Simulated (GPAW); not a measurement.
# TiRh (Pm-3m) in GPAW: equation of state with r2SCAN

Aim: the equation of state of TiRh with r2SCAN.

Program: GPAW 26.7.0. These are calculated values, not measurements. Logs are shortened: lines on timing, memory, paths and dates and some standing lists are left out, and cuts for length are marked. The log counts tension as positive stress, the text compression.

### 1 Starting point

It takes space group Pm-3m (No. 221, cubic). The conventional cell has a = 3.115 Å, b = 3.115 Å, c = 3.115 Å, α = 90.00°, β = 90.00°, γ = 90.00°. Rh (site symmetry m-3m) is surrounded by 8 Ti at 2.70 Å. Ti (site symmetry m-3m) has 8 Rh at 2.70 Å as nearest neighbours.

The cell comes from a database or a generator and needn't be the stable form of this composition.

### 2 Equation of state, r2SCAN

Input file run.py:

```python
from ase import Atoms
from ase.eos import EquationOfState
from ase.io import Trajectory
from ase.units import GPa
from gpaw import GPAW, PW

atoms = Atoms(['Rh', 'Ti'],
              cell=[[3.115202, 0.0, 0.0],
                    [0.0, 3.115202, 0.0],
                    [0.0, 0.0, 3.115202]],
              scaled_positions=[[0.0, 0.0, 0.0],
                                [0.5, 0.5, 0.5]],
              pbc=True)

traj = Trajectory('eos.traj', 'w')
volumes, energies = [], []
for x in [0.94, 0.96, 0.98, 1.0, 1.02, 1.04, 1.06]:
    a = atoms.copy()
    a.set_cell(atoms.cell * x**(1 / 3), scale_atoms=True)
    calc = GPAW(mode=PW(600),
                xc='MGGA_X_R2SCAN+MGGA_C_R2SCAN',
                kpts={'size': (9, 9, 9), 'gamma': True},
                occupations={'name': 'fermi-dirac', 'width': 0.05},
                nbands=26,
                convergence={'density': 1e-05, 'energy': 1e-05},
                maxiter=150,
                txt=f'eos-{x:.2f}.txt')
    a.calc = calc
    energies.append(a.get_potential_energy(force_consistent=True))
    volumes.append(a.get_volume())
    p = -a.get_stress()[:3].mean() / GPa
    calc.write(f'eos-{x:.2f}.gpw')
    traj.write(a)
    print(f'{x:.2f} {volumes[-1]:10.4f} A^3 {energies[-1]:14.6f} eV {p:9.3f} GPa', flush=True)

v0, e0, B = EquationOfState(volumes, energies, eos='birchmurnaghan').fit()
print(f'V0 = {v0:.4f} A^3, E0 = {e0:.6f} eV, B0 = {B / GPa:.2f} GPa')
```

Potentials or basis: GPAW PAW data sets (gpaw-data 1.2.1), pw.

Started as:

```sh
$ OMP_NUM_THREADS=1 python run.py
```

Standard output:

```text
__  _  _
 | _ |_)|_||  |
 |__||  | ||/\| - 26.7.0

Input parameters:
  mode=PW(ecut=600.0),
  convergence={'density': 1e-05, 'energy': 1e-05},
  kpts=MonkhorstPack(size=(9, 9, 9), gamma=True),
  maxiter=150,
  nbands=26,
  occupations=Occupations(name='fermi-dirac', width=0.05),
  xc=XC(name='MGGA_X_R2SCAN+MGGA_C_R2SCAN')

Diagonalizing LCAO Hamiltonian
Converting LCAO to pw mode
   .------.
  /|      |
 * |      |
 | |  Ti  |
 | .------.
 |/      /
 Rh-----*

Atoms  # Å, Bohr magnetons
|   | symbol |        x |        y |        z |    initial magnetic moments |
|---|--------|----------|----------|----------|-----------------------------|
| 0 |     Rh | 0.000000 | 0.000000 | 0.000000 | ( 0.0000,  0.0000,  0.0000) |
| 1 |     Ti | 1.525804 | 1.525804 | 1.525804 | ( 0.0000,  0.0000,  0.0000) |

Unit cell  # Å
| periodic |        x |        y |        z |  lengths |    angles |
|----------|----------|----------|----------|----------|-----------|
|      yes | 3.051609 | 0.000000 | 0.000000 | 3.051609 | 90.000000 |
|      yes | 0.000000 | 3.051609 | 0.000000 | 3.051609 | 90.000000 |
|      yes | 0.000000 | 0.000000 | 3.051609 | 3.051609 | 90.000000 |

Number of symmetries: 48
Symmetry operations  # r_c * U_cc + t_c -> r_c
|    | kind |            matrix            |
|----|------|------------------------------|
|  0 |  E   |  1, 0, 0,  0, 1, 0,  0, 0, 1 |
|  1 |  σ   |  1, 0, 0,  0, 1, 0,  0, 0,-1 |
|  2 |  σ   |  1, 0, 0,  0, 0, 1,  0, 1, 0 |
|  3 |  C4  |  1, 0, 0,  0, 0, 1,  0,-1, 0 |
|  4 |  C4  |  1, 0, 0,  0, 0,-1,  0, 1, 0 |
|  5 |  σ   |  1, 0, 0,  0, 0,-1,  0,-1, 0 |
|  6 |  σ   |  1, 0, 0,  0,-1, 0,  0, 0, 1 |
|  7 |  C2  |  1, 0, 0,  0,-1, 0,  0, 0,-1 |
|  8 |  σ   |  0, 1, 0,  1, 0, 0,  0, 0, 1 |
|  9 |  C2  |  0, 1, 0,  1, 0, 0,  0, 0,-1 |
| 10 |  C3  |  0, 1, 0,  0, 0, 1,  1, 0, 0 |
| 11 |  S6  |  0, 1, 0,  0, 0, 1, -1, 0, 0 |
| 12 |  S6  |  0, 1, 0,  0, 0,-1,  1, 0, 0 |
| 13 |  C3  |  0, 1, 0,  0, 0,-1, -1, 0, 0 |
| 14 |  C4  |  0, 1, 0, -1, 0, 0,  0, 0, 1 |
| 15 |  S4  |  0, 1, 0, -1, 0, 0,  0, 0,-1 |
| 16 |  C3  |  0, 0, 1,  1, 0, 0,  0, 1, 0 |
| 17 |  S6  |  0, 0, 1,  1, 0, 0,  0,-1, 0 |
| 18 |  σ   |  0, 0, 1,  0, 1, 0,  1, 0, 0 |
| 19 |  C4  |  0, 0, 1,  0, 1, 0, -1, 0, 0 |
| 20 |  C2  |  0, 0, 1,  0,-1, 0,  1, 0, 0 |
| 21 |  S4  |  0, 0, 1,  0,-1, 0, -1, 0, 0 |
| 22 |  S6  |  0, 0, 1, -1, 0, 0,  0, 1, 0 |
| 23 |  C3  |  0, 0, 1, -1, 0, 0,  0,-1, 0 |
| 24 |  S6  |  0, 0,-1,  1, 0, 0,  0, 1, 0 |
| 25 |  C3  |  0, 0,-1,  1, 0, 0,  0,-1, 0 |
| 26 |  C4  |  0, 0,-1,  0, 1, 0,  1, 0, 0 |
| 27 |  σ   |  0, 0,-1,  0, 1, 0, -1, 0, 0 |
| 28 |  S4  |  0, 0,-1,  0,-1, 0,  1, 0, 0 |
| 29 |  C2  |  0, 0,-1,  0,-1, 0, -1, 0, 0 |
| 30 |  C3  |  0, 0,-1, -1, 0, 0,  0, 1, 0 |
| 31 |  S6  |  0, 0,-1, -1, 0, 0,  0,-1, 0 |
| 32 |  C4  |  0,-1, 0,  1, 0, 0,  0, 0, 1 |
| 33 |  S4  |  0,-1, 0,  1, 0, 0,  0, 0,-1 |
| 34 |  S6  |  0,-1, 0,  0, 0, 1,  1, 0, 0 |
| 35 |  C3  |  0,-1, 0,  0, 0, 1, -1, 0, 0 |
| 36 |  C3  |  0,-1, 0,  0, 0,-1,  1, 0, 0 |
| 37 |  S6  |  0,-1, 0,  0, 0,-1, -1, 0, 0 |
| 38 |  σ   |  0,-1, 0, -1, 0, 0,  0, 0, 1 |
| 39 |  C2  |  0,-1, 0, -1, 0, 0,  0, 0,-1 |
| 40 |  σ   | -1, 0, 0,  0, 1, 0,  0, 0, 1 |
| 41 |  C2  | -1, 0, 0,  0, 1, 0,  0, 0,-1 |
| 42 |  C2  | -1, 0, 0,  0, 0, 1,  0, 1, 0 |
| 43 |  S4  | -1, 0, 0,  0, 0, 1,  0,-1, 0 |
| 44 |  S4  | -1, 0, 0,  0, 0,-1,  0, 1, 0 |
| 45 |  C2  | -1, 0, 0,  0, 0,-1,  0,-1, 0 |
| 46 |  C2  | -1, 0, 0,  0,-1, 0,  0, 0, 1 |
[... 69 lines left out ...]
    |    s |        |      22.915 |    1.270 |
    |    d |        |      21.270 |    1.244 |

    Using partial waves for Rh as LCAO basis

  Ti:
    name:    Titanium
    Z:       22.0
    valence: 12
    core:    10
    charge:  0.0  # [|e|]
    compensation charges:
      type: gauss
      rc: 0.38  # [Å]
      lmax: 2
    cutoffs:
      filter: 2.23  # [Å]
      core: 1.02  # [Å]
    projectors
    | kind |    occ | energy [eV] | rcut [Å] |
    |------|--------|-------------|----------|
    |   3s |  2.000 |     -62.623 |    1.270 |
    |   4s |  2.000 |      -4.466 |    1.270 |
    |   3p |  6.000 |     -38.862 |    1.058 |
    |   4p |  0.000 |      -1.466 |    1.058 |
    |   3d |  2.000 |      -4.258 |    1.058 |
    |    d |        |      22.953 |    1.058 |

    Using partial waves for Ti as LCAO basis

Reference energy: -153358.661282  # eV

eigensolver:
  PPCG
  Converge bands: occupied
  niter=2

density mixing:
  MSR1-Mixer
  Pratt-step length: 0.05
  Maximum mixing coefficient: 0.75
  Old densities: 10
  SVD Regularization: 0.005
  Good broyden scale: 1.0
  Trust region scale: 1.0
  Backstep threshold: 4.0
  History deletion threshold: 6.0
  Fourier metric: weight=20.0, sigma=0.015

occupation numbers:
  Fermi-Dirac:
    width: 0.0500  # eV

poisson solver:
  ecut: 4800.0  # eV

xc functional:
  name: MGGA_X_R2SCAN+MGGA_C_R2SCAN with 2 nearest neighbor stencil

convergence criteria:
- Maximum integral of absolute [dens]ity change: 1e-05 electrons / valence electron
- Maximum [total energy] change in last 3 cyles: 1e-05 eV / valence electron
- Maximum integral of absolute [eigenst]ate change: 4e-08 eV^2 / valence electron
maximum number of iterations: 150

SCF iterations
|iter     | |      energy | eigst |  dens |
|---------|-|-------------|-------|-------|
|iter:   1| |  -40.610899 | +0.24 |       |
|iter:   2| |  -33.200352 | -1.62 | -1.07 |
|iter:   3| |  -32.983354 | -2.36 | -1.22 |
|iter:   4| |  -32.728182 | -2.20 | -1.32 |
|iter:   5| |  -32.682436 | -2.50 | -1.64 |
|iter:   6| |  -32.684791 | -3.55 | -2.00 |
|iter:   7| |  -32.691235 | -3.10 | -2.20 |
|iter:   8| |  -32.690775 | -4.30 | -2.57 |
|iter:   9| |  -32.690259 | -4.80 | -2.74 |
|iter:  10| |  -32.690264 | -6.14 | -3.20 |
|iter:  11| |  -32.690193c| -5.99 | -3.35 |
|iter:  12| |  -32.690202c| -7.59c| -4.08 |
|iter:  13| |  -32.690201c| -7.73c| -4.95 |
|iter:  14| |  -32.690202c| -8.27c| -5.17c|

Converged in 14 steps
Energy contributions relative to reference atoms: (reference = -153358.661282)

Energy contributions:
  Kinetic:           8.862110
  Coulomb:         -10.397959
  Zero:             -0.210234
  External:          0.000000
  Xc:              -30.930365
  Entropy:          -0.027509
  Spinorbit:         0.000000
  ----------------------------
  Free energy:     -32.703957
  Extrapolated:    -32.690202

dipole moment: (-9.195249, -9.195249, -9.195249)  # |e|*Ang

Fermi level: 11.748
Eigenvalues  # (at kpt = [0.000, 0.000, 0.000])
| band index |      eig [eV] | occ [0-2] |
|------------|---------------|-----------|
|          0 |       -48.288 |     2.000 |
|        ... |               |           |
|          5 |       -23.364 |     2.000 |
|          6 |       -23.364 |     2.000 |
|          7 |         3.483 |     2.000 |
|          8 |         5.812 |     2.000 |
|          9 |         5.812 |     2.000 |
|         10 |         9.029 |     2.000 |
[... 8 lines left out ...]
|         19 |        21.104 |     0.000 |
|         20 |        21.104 |     0.000 |
|        ... |               |           |
|         25 |        30.557 |     0.000 |

No gap
No difference between direct/indirect transitions

Stress tensor  # eV/Ang^3
|         x |         y |         z |
|-----------|-----------|-----------|
| -0.065065 |  0.000000 |  0.000000 |
|  0.000000 | -0.065065 |  0.000000 |
|  0.000000 |  0.000000 | -0.065065 |

# Writing to eos-0.94.gpw (mode='')
```

stdout:

```text
0.94    28.4175 A^3     -32.703957 eV    10.424 GPa
0.96    29.0222 A^3     -32.735682 eV     5.410 GPa
0.98    29.6268 A^3     -32.749308 eV     0.918 GPa
1.00    30.2314 A^3     -32.746806 eV    -3.102 GPa
1.02    30.8361 A^3     -32.730027 eV    -6.699 GPa
1.04    31.4407 A^3     -32.700257 eV    -9.915 GPa
1.06    32.0453 A^3     -32.659075 eV   -12.792 GPa
V0 = 29.8291 A^3, E0 = -32.750190 eV, B0 = 202.62 GPa
```

eos-0.98.txt:

```text
SCF iterations
|iter     | |      energy | eigst |  dens |
|---------|-|-------------|-------|-------|
|iter:   1| |  -40.647024 | +0.22 |       |
|iter:   2| |  -33.239357 | -1.65 | -1.07 |
|iter:   3| |  -33.019246 | -2.34 | -1.21 |
|iter:   4| |  -32.771484 | -2.17 | -1.32 |
|iter:   5| |  -32.728967 | -2.54 | -1.62 |
[... 47 lines left out ...]
|         19 |        20.147 |     0.000 |
|         20 |        20.147 |     0.000 |
|        ... |               |           |
|         25 |        29.706 |     0.000 |

No gap
No difference between direct/indirect transitions

Stress tensor  # eV/Ang^3
|         x |         y |         z |
|-----------|-----------|-----------|
| -0.005732 |  0.000000 |  0.000000 |
|  0.000000 | -0.005732 |  0.000000 |
|  0.000000 |  0.000000 | -0.005732 |

# Writing to eos-0.98.gpw (mode='')
```

Wall time 6.4 min (1 thread of Arm Neoverse V2, shared host); peak memory 1.2 GiB.

What came out:

```yaml
Equilibrium_volume: "14.91 Å³/atom (rough: see the caveat)"
Bulk_modulus: 203 GPa (rough)
```

Energy against volume, from the lowest point:
```csv
volume (Å³/atom),energy (meV/atom)
14.209,22.68
14.511,6.81
14.813,0.00
15.116,1.25
15.418,9.64
15.720,24.53
16.023,45.12
```

Caveat: the PAW data sets were made with another functional, which shifts forces and pressure a little.
